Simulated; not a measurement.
# SiC (Moissanite 3C) (F-43m): further runs

Runs on SiC (Moissanite 3C). Level: PBE. Tasks: single point.

Everything below comes from runs of the program. Logs are shortened: lines on timing, memory, paths and dates and some standing lists are left out, and cuts for length are marked.

**What was measured.**

From “Insight into the structural, elastic and electronic properties of a new orthorhombic 6O-SiC polytype”, 2020, pmc:7200658, for a bulk crystal of SiC: band gap 2.4 eV (indirect).

The runs below are set against these values where they give the same quantity.

### 1 The structure

Symmetry: F-43m, No. 216, cubic system. Conventional cell: a = 4.358 Å, b = 4.358 Å, c = 4.358 Å, α = 90.00°, β = 90.00°, γ = 90.00°. Around Si (site symmetry -43m) lie 4 C at 1.89 Å. Around C (site symmetry -43m) lie 4 Si at 1.89 Å.

### 2 Single point, PBE

The input, input.yaml:

```yaml
crystal:
  lattice:
    - [0.0, 2.179, 2.179]
    - [2.179, 0.0, 2.179]
    - [2.179, 2.179, 0.0]
  atoms:
    - { symbol: Si, position: [0.0, 0.0, 0.0] }
    - { symbol: C, position: [0.75, 0.75, 0.75] }
kpoints:
  mp_grid: { grid: [5, 5, 5] }
scf:
  occupations: { method: fermi_dirac, width: 0.06 }
hamiltonian:
  xc: pbe
  pseudopotentials: { kind: all_electron, lapw: { basis_error: 0.004 } }
output:
  forces: true
  stress: true
  eigenvalues: true
```

Potentials or basis: all-electron LAPW, scalar-relativistic.

Launch:

```sh
> dft run input.yaml --threads 1 --pin off --max-ram 3072MiB --backend cpu --events-out ev --progress --plain --runs-dir out
```

The log of the run:

```text
Warning: RAYON_NUM_THREADS=1 ignored (pool sized by the plan → 1); use --threads N
LAPW: plane waves up to 8.707 Å⁻¹, error target 4.0e-3 eV per atom; small_component_spin mean_spin; C in spheres of 0.888 Å, 6 of its electrons in bands, Dirac shells []; Si in spheres of 0.999 Å, 12 of its electrons in bands, Dirac shells [] (how accurate: hamiltonian.pseudopotentials.lapw.basis_error, Limitations)
Engine: dft, x86_64-unknown-linux-gnu
Pseudopotentials: kind: all_electron
Pseudopotential: Si, LAPW, valence charge 12, lapw/all_electron/scalar/gaussian/Si, Koelling and Harmon's equation, gaussian nucleus
Pseudopotential: C, LAPW, valence charge 6, lapw/all_electron/scalar/gaussian/C, Koelling and Harmon's equation, gaussian nucleus
Functional definition: PBE
  parameter kappa = 0.804
  parameter beta = 0.06672455060314922
  exchange = pbe_x(kappa = kappa, mu = beta*pi^2/3)
  correlation = pbe_c(beta = beta)
Crystal: 2 atoms, lattice volume = 20.692 Å³
Basis set: ecut = 288.8598246357912 eV, 259 PW (Γ), exchange–correlation at level 2
Bands: 13, of which v1, the nominal top of the filled ones, is band 9 counted from 1 (8 counted from 0)
Symmetry: 24 space group operations
Space group: F-43m (ITA 216), of the structure as read, at distance tolerance 2.7e-5 Å
k-points: 10 of 125 (time reversal used)
Non-local potential: Si, projectors of the file, none
Non-local potential: C, projectors of the file, none
Initial density: superposition of atomic densities (chi_scale 0.1, normalization cell, long waves kept (reshape's long-wave potential 0.00 eV rms))
Initial wavefunctions: plane waves of lowest kinetic energy (no species holds an atomic orbital)
Functional: x = pbe(κ = 0.804, μ = 0.2195149727645171), c = pbe(β = 0.06672455060314922)
iter 1 solved again at ethr=2.71e-2 eV; its pass at ethr=1.00e-1 eV (dr2=4.88e0 eV) is discarded
SCF iter   1: F=—  HF=-8931.359723 eV  |F-HF|=—  |Δ(HF+E_count)|=         —  Δρ=1.41e-1  dr2=4.89e0  ethr=2.71e-2  ⟨swp⟩=2.0  Hψ=909  notcnv=0
preconditioner: auto → none  [insulator: Δε(μ)=3.971 eV  Ē_g=14.825 eV  σ=0.060 eV  W_gap=1.00  n_scr=8 (ndim 8)  ℏωp=23.1 eV  f_vac=0.000  D(μ)=0.00/eV (n_scr^D=0)  ε∞_Penn≈3.4]
iter 2 solved again at ethr=1.01e-3 eV; its pass at ethr=2.71e-2 eV (dr2=1.82e-1 eV) is discarded
SCF iter   2: F=—  HF=-8929.593808 eV  |F-HF|=—  |Δ(HF+E_count)|=    1.77e0  Δρ=3.70e-2  dr2=1.82e-1  ethr=1.01e-3  ⟨swp⟩=2.0  Hψ=686  notcnv=0
SCF iter   3: F=—  HF=-8929.498634 eV  |F-HF|=—  |Δ(HF+E_count)|=         —  Δρ=1.67e-2  dr2=3.62e-2  ethr=1.01e-3  ⟨swp⟩=3.0  Hψ=393  notcnv=0
the basis was enlarged: its passes take 91.1 KiB over the memory plan, 1 of 1 planned eigensolver slots
SCF iter   4: F=—  HF=-8929.496582 eV  |F-HF|=—  |Δ(HF+E_count)|=   2.05e-3  Δρ=1.21e-3  dr2=2.41e-4  ethr=2.01e-4  ⟨swp⟩=2.0  Hψ=351  notcnv=0
SCF iter   5: F=—  HF=-8929.496625 eV  |F-HF|=—  |Δ(HF+E_count)|=   4.30e-5  Δρ=1.96e-4  dr2=3.74e-6  ethr=1.34e-6  ⟨swp⟩=3.0  Hψ=344  notcnv=0
SCF iter   6: F=—  HF=-8929.496631 eV  |F-HF|=—  |Δ(HF+E_count)|=   6.78e-6  Δρ=4.90e-5  dr2=3.38e-7  ethr=2.08e-8  ⟨swp⟩=3.0  Hψ=353  notcnv=0
SCF iter   7: F=-8929.496631 eV  HF=-8929.496631 eV  |F-HF|=4.15e-10  |Δ(HF+E_count)|=   6.89e-8  Δρ=3.56e-6  dr2=1.26e-9  ethr=1.88e-9  ⟨swp⟩=3.0  Hψ=348  notcnv=0
SCF 1 converged in 7 iterations: F = -8929.496631 eV  dr2 = 1.26e-9
SCF converged after 7 iterations
Free energy (F): -8929.496631 eV
Harris-Foulkes:  -8929.496631 eV  (|F-HF|=4.15e-10)
Internal energy: -8929.496631 eV  (E = F + TS)
E sigma→0 (E₀):  -8929.496631 eV
Entropy (-TS):   -0.000000 eV (-0.000 meV/atom)
Fermi energy:    11.664163 eV
--- Per-component energies (eV) ---
  E_band       = -1181.828821
  E_kinetic    = 8948.885562
  E_xc         = -717.574094
  E_electrostatic = -17160.808099  (all electrons and nuclei)
  E_smearing   = -0.000000  (= −TS)
  E_closure    = 0.000000  (closes the sum)
  E_atoms      = -8914.489707  (free atoms, spherical and without spin; not in F)
  Σ components = -8929.496631   (vs F -8929.496631, Δ=0.00e0)
  Basis errors (estimates in eV, not in F): energy 2.2e-3 per atom: plane waves 2.1e-3 (1.2e-3 summed), levels above the bands 4.1e-73, relativity 2.6e-8, radial functions 1.1e-4, core shells 1.3e-12; eigenvalues (radial functions only) 3.6e-5; not estimated: angular momenta, meshes, grids; target (lapw.basis_error) 4.0e-3; muffin-tin radii C 0.888 Å, Si 0.999 Å
--- Forces (eV/Å), atoms counted from 1 ---
  atom   1  Si    -0.00000000     0.00000000     0.00000000
  atom   2  C      0.00000000    -0.00000000    -0.00000000
  max |Σ_I F_I| component: 1.85e-17 eV/Å
--- Stress (GPa, compression-positive) ---
        3.420724       0.000000       0.000000
        0.000000       3.420724       0.000000
        0.000000       0.000000       3.420724
  P = ⅓ Tr σ = 3.4207 GPa (34.207 kbar)
--- Band table (eV; the first three rows and the last of 10) ---
  k-point 0: bands = ["-252.7483", "-122.3938", "-78.4347", "-78.4347", "-78.4347", "-4.6347", "10.7797", "10.7797", "10.7797", "16.9987", "18.0647", "18.0647", "18.0647"]
  k-point 1: bands = ["-252.7483", "-122.3938", "-78.4352", "-78.4347", "-78.4347", "-3.8614", "7.6453", "10.3375", "10.3375", "16.9664", "18.6681", "18.6681", "19.5497"]
  k-point 2: bands = ["-252.7483", "-122.3937", "-78.4361", "-78.4349", "-78.4349", "-1.7933", "3.2745", "9.8009", "9.8009", "16.2874", "18.1541", "18.1541", "20.8136"]
  k-point 9: bands = ["-252.7483", "-122.3936", "-78.4358", "-78.4355", "-78.4351", "-0.1617", "4.0241", "5.9282", "7.3073", "15.6865", "19.0303", "19.5568", "23.0919"]
```

Wall time 1.6 s (1 thread of Intel Xeon Platinum 8375C at 2.90GHz (Ice Lake), shared host); peak memory 0.24 GiB.

What came out:

```
Free energy            : -8929.4966 eV
Pressure               : 3.4 GPa
Band gap on the k mesh : 1.81 eV, indirect (least direct gap 4.79 eV)
```

Caveat: the k mesh is coarse (spacing up to 0.50 Å⁻¹), so the values aren't converged; an odd mesh through Γ misses points on the zone boundary, where band edges often lie.

### 3 Single point, PBE

The input, input.yaml:

```yaml
crystal:
  lattice:
    - [0.0, 2.179, 2.179]
    - [2.179, 0.0, 2.179]
    - [2.179, 2.179, 0.0]
  atoms:
    - { symbol: Si, position: [0.0, 0.0, 0.0] }
    - { symbol: C, position: [0.75, 0.75, 0.75] }
kpoints:
  mp_grid: { grid: [10, 10, 10] }
scf:
  occupations: { method: gaussian, width: 0.03 }
hamiltonian:
  xc: pbe
  pseudopotentials: { kind: all_electron, lapw: { basis_error: 0.001 } }
output:
  forces: true
  stress: true
  eigenvalues: true
```

Potentials or basis: all-electron LAPW, scalar-relativistic.

Launch:

```sh
> dft run input.yaml --threads 1 --pin off --max-ram 3072MiB --backend cpu --events-out ev --progress --plain --runs-dir out
```

The log of the run:

```text
Warning: RAYON_NUM_THREADS=1 ignored (pool sized by the plan → 1); use --threads N
LAPW: plane waves up to 9.567 Å⁻¹, error target 1.0e-3 eV per atom; small_component_spin mean_spin; C in spheres of 0.886 Å, 6 of its electrons in bands, Dirac shells []; Si in spheres of 1.001 Å, 12 of its electrons in bands, Dirac shells [] (how accurate: hamiltonian.pseudopotentials.lapw.basis_error, Limitations)
[... 9 set-up lines as earlier in the session ...]
Crystal: 2 atoms, lattice volume = 20.692 Å³
Basis set: ecut = 348.74629603865964 eV, 331 PW (Γ), exchange–correlation at level 2
Bands: 13, of which v1, the nominal top of the filled ones, is band 9 counted from 1 (8 counted from 0)
[... 2 set-up lines as earlier in the session ...]
k-points: 47 of 1000 (time reversal used)
[... 5 set-up lines as earlier in the session ...]
iter 1 solved again at ethr=2.70e-2 eV; its pass at ethr=1.00e-1 eV (dr2=4.86e0 eV) is discarded
SCF iter   1: F=—  HF=-8931.375305 eV  |F-HF|=—  |Δ(HF+E_count)|=         —  Δρ=1.41e-1  dr2=4.86e0  ethr=2.70e-2  ⟨swp⟩=2.0  Hψ=4294  notcnv=0
preconditioner: auto → none  [insulator: Δε(μ)=3.486 eV  Ē_g=14.817 eV  σ=0.030 eV  W_gap=1.00  n_scr=8 (ndim 8)  ℏωp=23.1 eV  f_vac=0.000  D(μ)=0.00/eV (n_scr^D=0)  ε∞_Penn≈3.4]
iter 2 solved again at ethr=1.03e-3 eV; its pass at ethr=2.70e-2 eV (dr2=1.86e-1 eV) is discarded
SCF iter   2: F=—  HF=-8929.635103 eV  |F-HF|=—  |Δ(HF+E_count)|=    1.74e0  Δρ=3.73e-2  dr2=1.87e-1  ethr=1.03e-3  ⟨swp⟩=2.0  Hψ=3296  notcnv=0
SCF iter   3: F=—  HF=-8929.536703 eV  |F-HF|=—  |Δ(HF+E_count)|=         —  Δρ=1.67e-2  dr2=3.57e-2  ethr=1.03e-3  ⟨swp⟩=3.0  Hψ=1922  notcnv=0
the basis was enlarged: its passes take 196.0 KiB over the memory plan, 1 of 1 planned eigensolver slots
SCF iter   4: F=—  HF=-8929.534556 eV  |F-HF|=—  |Δ(HF+E_count)|=   2.15e-3  Δρ=1.14e-3  dr2=2.16e-4  ethr=1.98e-4  ⟨swp⟩=2.0  Hψ=1653  notcnv=0
SCF iter   5: F=—  HF=-8929.534590 eV  |F-HF|=—  |Δ(HF+E_count)|=   3.40e-5  Δρ=1.92e-4  dr2=3.61e-6  ethr=1.20e-6  ⟨swp⟩=3.0  Hψ=1610  notcnv=0
SCF iter   6: F=—  HF=-8929.534597 eV  |F-HF|=—  |Δ(HF+E_count)|=   6.22e-6  Δρ=4.89e-5  dr2=3.26e-7  ethr=2.00e-8  ⟨swp⟩=3.0  Hψ=1653  notcnv=0
SCF iter   7: F=-8929.534597 eV  HF=-8929.534597 eV  |F-HF|=7.35e-10  |Δ(HF+E_count)|=   9.21e-8  Δρ=3.64e-6  dr2=1.27e-9  ethr=1.81e-9  ⟨swp⟩=3.0  Hψ=1617  notcnv=0
SCF 1 converged in 7 iterations: F = -8929.534597 eV  dr2 = 1.27e-9
SCF converged after 7 iterations
Free energy (F): -8929.534597 eV
Harris-Foulkes:  -8929.534597 eV  (|F-HF|=7.35e-10)
Internal energy: -8929.534597 eV  (E = F + TS)
E sigma→0 (E₀):  -8929.534597 eV
Fermi energy:    11.438232 eV
--- Per-component energies (eV) ---
  E_band       = -1182.084691
  E_kinetic    = 8948.847384
  E_xc         = -717.540119
  E_electrostatic = -17160.841862  (all electrons and nuclei)
  E_smearing   = -0.000000  (= −TS)
  E_closure    = 0.000000  (closes the sum)
  E_atoms      = -8914.489707  (free atoms, spherical and without spin; not in F)
  Σ components = -8929.534597   (vs F -8929.534597, Δ=0.00e0)
  Basis errors (estimates in eV, not in F): energy 5.4e-4 per atom: plane waves 4.9e-4 (3.0e-4 summed), levels above the bands 0.0e0, relativity 2.1e-8, radial functions 5.6e-5, core shells 1.2e-13; eigenvalues (radial functions only) 4.1e-6; not estimated: angular momenta, meshes, grids; target (lapw.basis_error) 1.0e-3; muffin-tin radii C 0.886 Å, Si 1.001 Å
--- Forces (eV/Å), atoms counted from 1 ---
  atom   1  Si    -0.00000000     0.00000000     0.00000000
  atom   2  C      0.00000000    -0.00000000    -0.00000000
  max |Σ_I F_I| component: 3.70e-17 eV/Å
--- Stress (GPa, compression-positive) ---
        3.281755      -0.000000      -0.000000
       -0.000000       3.281755       0.000000
       -0.000000       0.000000       3.281755
  P = ⅓ Tr σ = 3.2818 GPa (32.818 kbar)
--- Band table (eV; the first three rows and the last of 47) ---
  k-point 0: bands = ["-252.7966", "-122.3948", "-78.4359", "-78.4359", "-78.4359", "-4.6459", "10.7590", "10.7590", "10.7590", "16.9819", "18.0619", "18.0619", "18.0619"]
  k-point 1: bands = ["-252.7966", "-122.3948", "-78.4360", "-78.4359", "-78.4359", "-4.4505", "9.7498", "10.6251", "10.6251", "17.2450", "18.3050", "18.3050", "18.3345"]
  k-point 2: bands = ["-252.7966", "-122.3947", "-78.4365", "-78.4360", "-78.4360", "-3.8731", "7.6298", "10.3178", "10.3178", "16.9570", "18.6642", "18.6642", "19.5336"]
  k-point 46: bands = ["-252.7966", "-122.3946", "-78.4372", "-78.4369", "-78.4366", "0.5791", "3.6212", "5.9636", "6.1852", "15.4436", "18.8122", "20.7854", "21.9569"]
```

Run time: 5.4 s. Hardware: 1 thread of Intel Xeon Platinum 8375C at 2.90GHz (Ice Lake), shared host; peak memory 0.29 GiB.

What came out:

```yaml
Free_energy: -8929.5346 eV
Pressure: 3.3 GPa
Band_gap_on_the_k_mesh: 1.36 eV, indirect (least direct gap 4.55 eV)
```

Levels at points of the mesh, in eV from the valence-band top:
| k point | band 6 | band 7 | band 8 | band 9 | band 10 | band 11 | band 12 | band 13 |
| --- | --- | --- | --- | --- | --- | --- | --- | --- |
| (0.00, 0.00, 0.00) | -15.40 | 0.00 | 0.00 | 0.00 | 6.22 | 7.30 | 7.30 | 7.30 |
| (0.00, 0.00, -0.50) | -11.84 | -8.54 | -1.05 | -1.05 | 5.43 | 7.22 | 7.22 | 10.05 |
| (0.00, -0.50, -0.50) | -10.39 | -7.80 | -3.19 | -3.19 | 1.36 | 4.32 | 14.02 | 14.02 |

### 4 Single point, PBE

input.yaml: that of step 3 with these lines changed.

```diff
@@ -11,3 +11,3 @@
 scf:
-  occupations: { method: gaussian, width: 0.03 }
+  occupations: { method: gaussian, width: 0.02 }
 hamiltonian:
```

Launch:

```sh
> dft run input.yaml --threads 1 --pin off --max-ram 3072MiB --backend cpu --events-out ev --progress --plain --runs-dir out
```

It took 5.4 s on 1 thread of Intel Xeon Platinum 8375C at 2.90GHz (Ice Lake), shared host; peak memory 0.29 GiB.

Results (log left out):

```
Free energy            : -8929.5346 eV
Pressure               : 3.3 GPa
Band gap on the k mesh : 1.36 eV, indirect (least direct gap 4.55 eV)
```

Levels at points of the mesh, in eV from the valence-band top:
| k point | band 6 | band 7 | band 8 | band 9 | band 10 | band 11 | band 12 | band 13 |
| --- | --- | --- | --- | --- | --- | --- | --- | --- |
| (0.00, 0.00, 0.00) | -15.40 | 0.00 | 0.00 | 0.00 | 6.22 | 7.30 | 7.30 | 7.30 |
| (0.00, 0.00, -0.50) | -11.84 | -8.54 | -1.05 | -1.05 | 5.43 | 7.22 | 7.22 | 10.05 |
| (0.00, -0.50, -0.50) | -10.39 | -7.80 | -3.19 | -3.19 | 1.36 | 4.32 | 14.02 | 14.02 |

### 5 The runs side by side

| k mesh | cutoff (eV) | smearing | basis error allowed | mesh quality | gap on the mesh (eV) | pressure (GPa) |
| --- | --- | --- | --- | --- | --- | --- |
| 5 × 5 × 5 | 289 | fermi-dirac 0.06 eV | 0.004 eV/atom | coarse | 1.81 | 3.4 |
| 10 × 10 × 10 | 349 | gaussian 0.03 eV | 0.001 eV/atom | not flagged | 1.36 | 3.3 |
| 10 × 10 × 10 | 349 | gaussian 0.02 eV | 0.001 eV/atom | not flagged | 1.36 | 3.3 |

Alike in all rows: task single point; level PBE; potentials or basis all-electron LAPW, scalar-relativistic; no spin polarisation; cell as given.

Caveats: some runs use coarse meshes; an odd mesh through Γ misses points on the zone boundary, where band edges often lie (some runs).

Compare energies only between runs with the same functional and basis.

### 6 Against experiment

Step 3. Measured gap of SiC: 2.4 eV (indirect; quoted in “Insight into the structural, elastic and electronic properties of a new orthorhombic 6O-SiC polytype”, 2020, pmc:7200658). This calculation gives 1.36 eV (-1.04 eV). The value is that of PBE on a finite k mesh, which can miss the band edges, without temperature or zero-point motion. Semilocal functionals fall short of measured gaps as a rule.

Step 4. A measured gap of SiC is 2.4 eV (indirect; quoted in “Insight into the structural, elastic and electronic properties of a new orthorhombic 6O-SiC polytype”, 2020, pmc:7200658); the calculated 1.36 eV misses it by -1.04 eV. The value is that of PBE on a finite k mesh, which can miss the band edges, without temperature or zero-point motion. Semilocal functionals fall short of measured gaps as a rule.
